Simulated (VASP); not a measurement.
# LiBr: an input that fails (parallel tempering)

LiBr, Fm-3m (no. 225), 8 atoms in the cell.

01/INCAR:
```
GGA = PE
PREC = Normal
ENCUT = 220
EDIFF = 1e-05
NELMIN = 4
NELM = 60
ALGO = Normal
LREAL = Auto
LASPH = .TRUE.
ISMEAR = 0
SIGMA = 0.05
ISYM = 0
LWAVE = .FALSE.
LCHARG = .FALSE.
IBRION = 0
NSW = 200
POTIM = 1.0
ISIF = 2
RANDOM_SEED = 331027 0 0
MDALGO = 1
ANDERSEN_PROB = 0.1
IMAGES = 3
LTEMPER = .TRUE.
NTEMPER = 5
TEBEG = 300
TEEND = 300
```

02/INCAR:
```
GGA = PE
PREC = Normal
ENCUT = 220
EDIFF = 1e-05
NELMIN = 4
NELM = 60
ALGO = Normal
LREAL = Auto
LASPH = .TRUE.
ISMEAR = 0
SIGMA = 0.05
ISYM = 0
LWAVE = .FALSE.
LCHARG = .FALSE.
IBRION = 0
NSW = 200
POTIM = 1.0
ISIF = 2
RANDOM_SEED = 331028 0 0
MDALGO = 1
ANDERSEN_PROB = 0.1
IMAGES = 3
LTEMPER = .TRUE.
NTEMPER = 5
TEBEG = 600
TEEND = 600
```

03/INCAR:
```
GGA = PE
PREC = Normal
ENCUT = 220
EDIFF = 1e-05
NELMIN = 4
NELM = 60
ALGO = Normal
LREAL = Auto
LASPH = .TRUE.
ISMEAR = 0
SIGMA = 0.05
ISYM = 0
LWAVE = .FALSE.
LCHARG = .FALSE.
IBRION = 0
NSW = 200
POTIM = 1.0
ISIF = 2
RANDOM_SEED = 331029 0 0
MDALGO = 1
ANDERSEN_PROB = 0.1
IMAGES = 3
LTEMPER = .TRUE.
NTEMPER = 5
TEBEG = 900
TEEND = 900
```

INCAR:
```
SYSTEM = LiBr
ALGO = Normal ; ANDERSEN_PROB = 0.1
EDIFF = 1E-5 ; ENCUT = 220
GGA = PE ; IBRION = 0
IMAGES = 3 ; ISIF = 2
ISMEAR = 0 ; ISYM = 0
LASPH = .TRUE. ; LCHARG = .FALSE.
LREAL = Auto ; LTEMPER = .TRUE.
LWAVE = .FALSE. ; MDALGO = 1
NELM = 60 ; NELMIN = 4
NSW = 200 ; NTEMPER = 5
POTIM = 1.0 ; PREC = Normal
RANDOM_SEED = 331027 0 0 ; SIGMA = 0.05
TEBEG = 300 ; TEEND = 300
```

KPOINTS:
```
k-points
0
Monkhorst-Pack
  2 2 2
```

01/POSCAR:
```
LiBr
1.0
    5.5013000000      0.0000000000      0.0000000000
    0.0000000000      5.5013000000      0.0000000000
    0.0000000000      0.0000000000      5.5013000000
Br Li
4 4
Direct
    0.5000000000      0.0000000000      0.0000000000
    0.5000000000      0.5000000000      0.5000000000
    0.0000000000      0.0000000000      0.5000000000
    0.0000000000      0.5000000000      0.0000000000
    0.0000000000      0.0000000000      0.0000000000
    0.0000000000      0.5000000000      0.5000000000
    0.5000000000      0.0000000000      0.5000000000
    0.5000000000      0.5000000000      0.0000000000
```

02/POSCAR:
```
LiBr
1.0
    5.5013000000      0.0000000000      0.0000000000
    0.0000000000      5.5013000000      0.0000000000
    0.0000000000      0.0000000000      5.5013000000
Br Li
4 4
Direct
    0.5000000000      0.0000000000      0.0000000000
    0.5000000000      0.5000000000      0.5000000000
    0.0000000000      0.0000000000      0.5000000000
    0.0000000000      0.5000000000      0.0000000000
    0.0000000000      0.0000000000      0.0000000000
    0.0000000000      0.5000000000      0.5000000000
    0.5000000000      0.0000000000      0.5000000000
    0.5000000000      0.5000000000      0.0000000000
```

03/POSCAR:
```
LiBr
1.0
    5.5013000000      0.0000000000      0.0000000000
    0.0000000000      5.5013000000      0.0000000000
    0.0000000000      0.0000000000      5.5013000000
Br Li
4 4
Direct
    0.5000000000      0.0000000000      0.0000000000
    0.5000000000      0.5000000000      0.5000000000
    0.0000000000      0.0000000000      0.5000000000
    0.0000000000      0.5000000000      0.0000000000
    0.0000000000      0.0000000000      0.0000000000
    0.0000000000      0.5000000000      0.5000000000
    0.5000000000      0.0000000000      0.5000000000
    0.5000000000      0.5000000000      0.0000000000
```

Commands:
```
cat potpaw_PBE.64/Br/POTCAR potpaw_PBE.64/Li/POTCAR > POTCAR
mpirun -np 4 vasp_std > vasp.out
```

VASP stops with:
```
M_divide: can not subdivide            4 nodes by           3
```

Cause: ranks not divisible by the images.

Time and hardware: the VASP run behind this (8 atoms in its input) lasted 1.4 s of wall time on 4 MPI ranks of Intel Xeon 6975P-C (Granite Rapids). The host was shared, so the time is rough.
